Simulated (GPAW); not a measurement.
Runs of GPAW 26.7.0 on Al. The structure is hexagonal, space group P6_3/mmc (No. 194). Conventional cell: a = 2.827 Å, b = 2.827 Å, c = 9.186 Å, α = 90.00°, β = 90.00°, γ = 120.00°. Around Al (site symmetry -6m2) lie 12 Al at 2.82 to 2.83 Å. Al (site symmetry -3m) is surrounded by 12 Al at 2.82 to 2.83 Å. This isn't the form of Al at room conditions, which is fcc.

```csv
task,level,potentials or basis,cell,k mesh,band path,band points,optimizer,fmax,max steps,gap on the mesh (eV),pressure (GPa),V0 of scaled cells (Å³/atom),relaxed volume (Å³/atom),B0 (GPa)
band structure,LDA,"the program's PAW data sets (release 1.2.1) made for this functional, pw",as given,9 × 9 × 3,"GMKGALHA,LM,KH",100,-,-,-,-,-0.2,-,-,-
equation of state,PBEsol,"PAW data sets generated in the run's folder for this functional, pw",as given,11 × 11 × 3,-,-,-,-,-,-,-,16.30,-,(b)
band structure,PBEsol,"PAW data sets generated in the run's folder for this functional, pw",as given,9 × 9 × 3,"GMKGALHA,LM,KH",100,-,-,-,-,1.8,-,-,-
relaxation of cell and atoms,PBEsol+D3(BJ),"PAW data sets generated in the run's folder for this functional, pw",relaxed,9 × 9 × 3,-,-,BFGS,0.02 eV/Å,60,none,0.1,-,15.61,-
relaxation of cell and atoms,PBEsol+D3(BJ)+ATM,"PAW data sets generated in the run's folder for this functional, pw",relaxed,9 × 9 × 3,-,-,BFGS,0.02 eV/Å,60,none,0.2,-,15.66,-
relaxation of cell and atoms,PBEsol+D4,"PAW data sets generated in the run's folder for this functional, pw",relaxed,9 × 9 × 3,-,-,BFGS,0.02 eV/Å,60,none,0.2,-,15.85,-
relaxation of cell and atoms,PBEsol+D3,"PAW data sets generated in the run's folder for this functional, pw",relaxed,9 × 9 × 3,-,-,BFGS,0.02 eV/Å,60,none,0.1,-,15.92,-
equation of state,LDA,"the program's PAW data sets (release 1.2.1) made for this functional, pw",as given,9 × 9 × 3,-,-,-,-,-,-,-,15.86,-,(a)
single point,PBEsol,"PAW data sets generated in the run's folder for this functional, pw",as given,11 × 11 × 3,-,-,-,-,-,none,2.1,-,-,-
relaxation of cell and atoms,PBEsol,"PAW data sets generated in the run's folder for this functional, pw",relaxed,9 × 9 × 3,-,-,BFGS,0.02 eV/Å,60,none,0.0,-,(c),-
```

Alike in all rows: no spin polarisation; cutoff (eV) 600; smearing fermi-dirac 0.05 eV.

Task: Fill in the values left out.

Result: (a) 82; (b) 80; (c) 16.25.

Caveats: the real-space grid changes only in steps as the cell moves (some runs); pairwise dispersion overbinds metals, which lowers pressure and volume (some runs); the cell was scaled at fixed shape and fractional positions, which overstates the stiffness of a crystal with free parameters, most of all of layers and chains (some runs).

A k mesh can miss the band edges.

A gap of «none» marks a metal or a gap under the smearing width.

Not every run made on this cell is shown here.

Cost: 10 timed runs behind this (inputs of 4 atoms) needed 19 s to 2.1 min of wall time each (median 48 s), on one thread of Intel Xeon Platinum 8488C (Sapphire Rapids). Of these: PBEsol single point, 19 s; PBEsol band structure, 39 s; PBEsol+D3 cell relaxation, 42 s; PBEsol+D3(BJ) cell relaxation, 50 s; PBEsol cell relaxation, 59 s; PBEsol equation of state, 2.1 min. This isn't a like-for-like benchmark. The hosts were shared, so the times are rough.
